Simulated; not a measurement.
# ScC (Fm-3m): reference runs

Aim: a first look at ScC with PBE, on the cell as given and on a disturbed one.

Everything below comes from runs of the program. Logs are shortened: lines on timing, memory, paths and dates and some standing lists are left out, and cuts for length are marked.

### Step 1. Starting point

The structure is cubic, space group Fm-3m (No. 225). Conventional cell: a = 4.686 Å, b = 4.686 Å, c = 4.686 Å, α = 90.00°, β = 90.00°, γ = 90.00°. Sc (site symmetry m-3m) is surrounded by 6 C at 2.34 Å. C (site symmetry m-3m) has 6 Sc at 2.34 Å as nearest neighbours.

The cell comes from a database or a generator and needn't be the stable form of this composition.

### Step 2. Single point, PBE

input.yaml reads:

```yaml
crystal:
  lattice:
    - [0.0, 2.342873, 2.342873]
    - [2.342873, 0.0, 2.342873]
    - [2.342873, 2.342873, 0.0]
  atoms:
    - { symbol: Sc, position: [0.0, 0.0, 0.0] }
    - { symbol: C, position: [0.5, 0.5, 0.5] }
hamiltonian:
  xc: pbe
  pseudopotentials: { kind: paw }
kpoints:
  mp_grid: { grid: [10, 10, 10] }
scf:
  occupations: { method: fermi_dirac, width: 0.05 }
output:
  forces: true
  stress: true
  eigenvalues: true
```

Potentials or basis: built-in PAW.

Run with:

```bash
$ dft run input.yaml --threads 2 --pin off --max-ram 5120MiB --backend cpu --events-out ev --progress --plain --runs-dir out
```

The log of the run:

```text
Warning: RAYON_NUM_THREADS=2 ignored (pool sized by the plan → 2); use --threads N
Engine: dft, aarch64-unknown-linux-gnu
Pseudopotentials: kind: paw
Pseudopotential: Sc, paw, valence charge 11, recommended cutoff 420 eV (normal), Sc.paw
Pseudopotential: C, paw, valence charge 4, recommended cutoff 420 eV (normal), C.paw
Functional definition: PBE
  parameter kappa = 0.804
  parameter beta = 0.06672455060314922
  exchange = pbe_x(kappa = kappa, mu = beta*pi^2/3)
  correlation = pbe_c(beta = beta)
Crystal: 2 atoms, lattice volume = 25.720 Å³
Basis set: ecut = 420 eV, 531 PW (Γ), exchange–correlation on 48×48×48 points (8 copies of the dense FFT grid, shifted against one another)
Bands: 12, of which v1, the nominal top of the filled ones, is band 8 counted from 1 (7 counted from 0)
Symmetry: 48 space group operations
Space group: Fm-3m (ITA 225), of the structure as read, at distance tolerance 3.0e-5 Å
k-points: 47 of 1000
Non-local potential: Sc, projectors of the file, l = 0: 3, l = 1: 2, l = 2: 3, l = 3: 1
Non-local potential: C, projectors of the file, l = 0: 2, l = 1: 2, l = 2: 1
PAW form: soft (Blöchl's): semilocal exchange-correlation on the pseudo side does not see the compensation charge
PAW one-centre angular grid: Sc, 590 points (default); XC on 64 Gauss nodes
PAW one-centre angular grid: C, 110 points (default); XC on 64 Gauss nodes
Initial density: superposition of atomic densities (neutral atoms: chi_scale 0, normalization atom), corrected by the library's trained network
Initial wavefunctions: pseudopotential atomic-orbital guess
Functional: x = pbe(κ = 0.804, μ = 0.2195149727645171), c = pbe(β = 0.06672455060314922)
SCF iter   1: F=—  HF=-2387.048598 eV  |F-HF|=—  |Δ(HF+E_count)|=         —  Δρ=2.40e-3  dr2=1.99e-3  ethr=1.77e-3  ⟨swp⟩=4.1  Hψ=2690  notcnv=0
preconditioner: auto → none  [metal: Δε(μ)=0.062 eV  Ē_g=18.553 eV  σ=0.050 eV  W_gap=0.29  n_scr=8 (ndim 8)  ℏωp=26.4 eV  f_vac=0.000  D(μ)=1.48/eV (n_scr^D=14)  sad-step TF]
SCF iter   2: F=—  HF=-2387.047540 eV  |F-HF|=—  |Δ(HF+E_count)|=   1.06e-3  Δρ=1.48e-3  dr2=8.04e-4  ethr=1.33e-5  ⟨swp⟩=1.0  Hψ=944  notcnv=0
SCF iter   3: F=—  HF=-2387.047407 eV  |F-HF|=—  |Δ(HF+E_count)|=   1.33e-4  Δρ=2.22e-4  dr2=1.45e-5  ethr=5.36e-6  ⟨swp⟩=2.4  Hψ=696  notcnv=0
SCF iter   4: F=—  HF=-2387.047404 eV  |F-HF|=—  |Δ(HF+E_count)|=   2.63e-6  Δρ=4.02e-5  dr2=2.38e-7  ethr=9.69e-8  ⟨swp⟩=2.0  Hψ=704  notcnv=0
iter 5 did not close the SCF: its close was put off for the readings that it lacked (scf_convergence_deferred on its scf_iter line)
SCF iter   5: F=-2387.047404 eV  HF=-2387.047404 eV  |F-HF|=9.98e-9  |Δ(HF+E_count)|=   2.15e-7  Δρ=7.94e-6  dr2=8.66e-9  ethr=1.59e-9  ⟨swp⟩=2.0  Hψ=707  notcnv=0
SCF iter   6: F=-2387.047404 eV  HF=-2387.047404 eV  |F-HF|=7.23e-11  |Δ(HF+E_count)|=   1.39e-8  Δρ=1.31e-6  dr2=3.69e-10  ethr=5.77e-11  ⟨swp⟩=2.1  Hψ=1677  notcnv=0
SCF 1 converged in 6 iterations: F = -2387.047404 eV  dr2 = 3.69e-10
SCF converged after 6 iterations
Free energy (F): -2387.047404 eV
Harris-Foulkes:  -2387.047404 eV  (|F-HF|=7.23e-11)
Internal energy: -2387.035304 eV  (E = F + TS)
E sigma→0 (E₀):  -2387.041354 eV
Entropy (-TS):   -0.012101 eV (-6.050 meV/atom)
Fermi energy:    10.373943 eV
--- Per-component energies (eV) ---
  E_band       = -119.376667
  E_kinetic    = 348.464622
  E_local      = -783.659663  (includes V_loc(G=0)·N_el)
  E_nonlocal   = 107.875466
  E_hartree    = 259.195933
  E_xc         = -153.087314
  E_vxc        = -189.666647  (∫ρ·V_xc dr)
  E_paw        = -1053.336755  (= ΣΔE_a)
  E_vpaw       = -120.782332  (= ΣTr[D̂ρ^β])
  E_aug_tail   = 0.000016  (compensation charges beyond the density's cutoff)
  E_ewald      = -1112.487609
  E_smearing   = -0.012101  (= −TS)
  E_closure    = 0.000000  (closes the sum)
  Σ components = -2387.047404   (vs F -2387.047404, Δ=0.00e0)
--- Forces (eV/Å), atoms counted from 1 ---
  atom   1  Sc    -0.00000000    -0.00000000    -0.00000000
  atom   2  C      0.00000000    -0.00000000     0.00000000
  max |Σ_I F_I| component: 4.27e-30 eV/Å
--- Stress (GPa, compression-positive) ---
       -0.517685       0.000000       0.000000
        0.000000      -0.517685      -0.000000
       -0.000000       0.000000      -0.517685
  P = ⅓ Tr σ = -0.5177 GPa (-5.177 kbar)
--- Band table (eV; the first three rows and the last of 47) ---
  k-point 0: bands = ["-37.1250", "-15.5936", "-15.5936", "-15.5936", "0.0918", "12.4850", "12.4850", "12.4850", "13.4439", "13.4439", "13.4439", "14.4965"]
  k-point 1: bands = ["-37.1195", "-15.6376", "-15.5975", "-15.5975", "0.2718", "11.5325", "11.7991", "11.7991", "13.6846", "13.6846", "13.9166", "15.2454"]
  k-point 2: bands = ["-37.1053", "-15.7509", "-15.6077", "-15.6077", "0.7778", "9.9986", "10.8302", "10.8302", "14.1512", "14.1512", "14.4039", "16.5933"]
  k-point 46: bands = ["-37.0489", "-15.8918", "-15.8200", "-15.7483", "2.1937", "8.8367", "9.2736", "9.5097", "14.2093", "15.4678", "16.2468", "16.8860"]
```

Wall time 0.52 s (2 threads of Arm Neoverse V2, shared host); peak memory 0.28 GiB.

What came out:

```yaml
Free_energy: -2387.0474 eV
Pressure: -0.5 GPa
Band_gap_on_the_k_mesh: none (metal or under the smearing width)
```

Levels at points of the mesh, in eV from the Fermi level:
```
             k point  band 6  band 7  band 8  band 9  band 10  band 11
  (0.00, 0.00, 0.00)    2.11    2.11    2.11    3.07     3.07     3.07
 (0.00, 0.00, -0.50)   -3.65   -0.96   -0.96    5.24     5.24     5.84
(0.00, -0.50, -0.50)   -1.78    0.80    0.84    0.84     5.10     5.87
```

### Step 3. Single point, PBE (atoms moved at random, drawn with an rms of 0.05 Å)

Changes to input.yaml since step 2:

```diff
@@ -6,4 +6,4 @@
   atoms:
-    - { symbol: Sc, position: [0.0, 0.0, 0.0] }
-    - { symbol: C, position: [0.5, 0.5, 0.5] }
+    - { symbol: Sc, position: [0.00623, -0.001395, 0.00765] }
+    - { symbol: C, position: [0.492287, 0.513979, 0.506247] }
 hamiltonian:
```

Potentials or basis: built-in PAW.

Run with:

```bash
$ dft run input.yaml --threads 2 --pin off --max-ram 5120MiB --backend cpu --events-out ev --progress --plain --runs-dir out
```

The log of the run:

```text
Warning: RAYON_NUM_THREADS=2 ignored (pool sized by the plan → 2); use --threads N
[... 9 set-up lines as earlier in the session ...]
Crystal: 2 atoms, lattice volume = 25.720 Å³
Basis set: ecut = 420 eV, 531 PW (Γ), exchange–correlation on 48×48×48 points (8 copies of the dense FFT grid, shifted against one another)
Bands: 12, of which v1, the nominal top of the filled ones, is band 8 counted from 1 (7 counted from 0)
Symmetry: 1 space group operations
Space group: P1 (ITA 1), of the structure as read, at distance tolerance 3.0e-5 Å
k-points: 504 of 1000 (time reversal used)
[... 8 set-up lines as earlier in the session ...]
SCF iter   1: F=—  HF=-2387.042598 eV  |F-HF|=—  |Δ(HF+E_count)|=         —  Δρ=2.35e-3  dr2=1.88e-3  ethr=1.77e-3  ⟨swp⟩=4.1  Hψ=28677  notcnv=0
preconditioner: auto → none  [metal: Δε(μ)=0.005 eV  Ē_g=18.545 eV  σ=0.050 eV  W_gap=0.03  n_scr=8 (ndim 8)  ℏωp=26.4 eV  f_vac=0.000  D(μ)=1.33/eV (n_scr^D=14)  sad-step TF]
SCF iter   2: F=—  HF=-2387.041531 eV  |F-HF|=—  |Δ(HF+E_count)|=   1.07e-3  Δρ=1.44e-3  dr2=7.51e-4  ethr=1.26e-5  ⟨swp⟩=1.0  Hψ=10086  notcnv=0
SCF iter   3: F=—  HF=-2387.041412 eV  |F-HF|=—  |Δ(HF+E_count)|=   1.19e-4  Δρ=2.37e-4  dr2=1.64e-5  ethr=5.01e-6  ⟨swp⟩=2.5  Hψ=7607  notcnv=0
SCF iter   4: F=—  HF=-2387.041407 eV  |F-HF|=—  |Δ(HF+E_count)|=   5.06e-6  Δρ=4.46e-5  dr2=3.54e-7  ethr=1.09e-7  ⟨swp⟩=2.1  Hψ=7789  notcnv=0
iter 5 did not close the SCF: its close was put off for the readings that it lacked (scf_convergence_deferred on its scf_iter line)
SCF iter   5: F=-2387.041407 eV  HF=-2387.041407 eV  |F-HF|=1.27e-8  |Δ(HF+E_count)|=   1.90e-7  Δρ=8.75e-6  dr2=9.17e-9  ethr=2.36e-9  ⟨swp⟩=2.0  Hψ=7766  notcnv=0
SCF iter   6: F=-2387.041407 eV  HF=-2387.041407 eV  |F-HF|=7.13e-10  |Δ(HF+E_count)|=   1.68e-8  Δρ=2.30e-6  dr2=1.13e-9  ethr=6.11e-11  ⟨swp⟩=1.9  Hψ=17892  notcnv=0
SCF 1 converged in 6 iterations: F = -2387.041407 eV  dr2 = 1.13e-9
SCF converged after 6 iterations
Free energy (F): -2387.041407 eV
Harris-Foulkes:  -2387.041407 eV  (|F-HF|=7.13e-10)
Internal energy: -2387.030237 eV  (E = F + TS)
E sigma→0 (E₀):  -2387.035822 eV
Entropy (-TS):   -0.011170 eV (-5.585 meV/atom)
Fermi energy:    10.369106 eV
--- Per-component energies (eV) ---
  E_band       = -119.372057
  E_kinetic    = 348.496500
  E_local      = -783.940003  (includes V_loc(G=0)·N_el)
  E_nonlocal   = 107.892640
  E_hartree    = 259.323286
  E_xc         = -153.094156
  E_vxc        = -189.675669  (∫ρ·V_xc dr)
  E_paw        = -1053.343417  (= ΣΔE_a)
  E_vpaw       = -120.792044  (= ΣTr[D̂ρ^β])
  E_aug_tail   = 0.000016  (compensation charges beyond the density's cutoff)
  E_ewald      = -1112.365103
  E_smearing   = -0.011170  (= −TS)
  E_closure    = 0.000000  (closes the sum)
  Σ components = -2387.041407   (vs F -2387.041407, Δ=0.00e0)
--- Forces (eV/Å), atoms counted from 1 ---
  atom   1  Sc     0.16847414    -0.18642128     0.01653580
  atom   2  C     -0.16847158     0.18641816    -0.01653555
  max |Σ_I F_I| component: 3.12e-6 eV/Å
--- Stress (GPa, compression-positive) ---
       -0.345302       0.050566      -0.004710
        0.050566      -0.297864       0.005169
       -0.004710       0.005169      -0.566789
  P = ⅓ Tr σ = -0.4033 GPa (-4.033 kbar)
--- Band table (eV; the first three rows and the last of 504) ---
  k-point 0: bands = ["-37.1228", "-15.5925", "-15.5923", "-15.5912", "0.0924", "12.4168", "12.4287", "12.4437", "13.4448", "13.5018", "13.5113", "14.5149"]
  k-point 1: bands = ["-37.1174", "-15.6360", "-15.5963", "-15.5954", "0.2724", "11.4556", "11.7811", "11.8525", "13.6743", "13.6906", "13.9132", "15.2652"]
  k-point 2: bands = ["-37.1031", "-15.7494", "-15.6065", "-15.6057", "0.7783", "9.9740", "10.8260", "10.8522", "14.1389", "14.1474", "14.3947", "16.6071"]
  k-point 503: bands = ["-37.0655", "-16.0346", "-15.6330", "-15.6322", "2.6338", "6.7239", "9.4127", "9.4180", "15.6073", "15.6087", "16.2087", "18.2999"]
```

Run time: 5.3 s. Hardware: 2 threads of Arm Neoverse V2, shared host; peak memory 0.47 GiB.

Results:

```yaml
Free_energy: -2387.0414 eV
Pressure: -0.4 GPa
Largest_force: 0.252 eV/Å
Band_gap_on_the_k_mesh: none (metal or under the smearing width)
```

Forces on the atoms (eV/Å):
```
Sc   0.168 -0.186  0.017
C   -0.168  0.186 -0.017
```
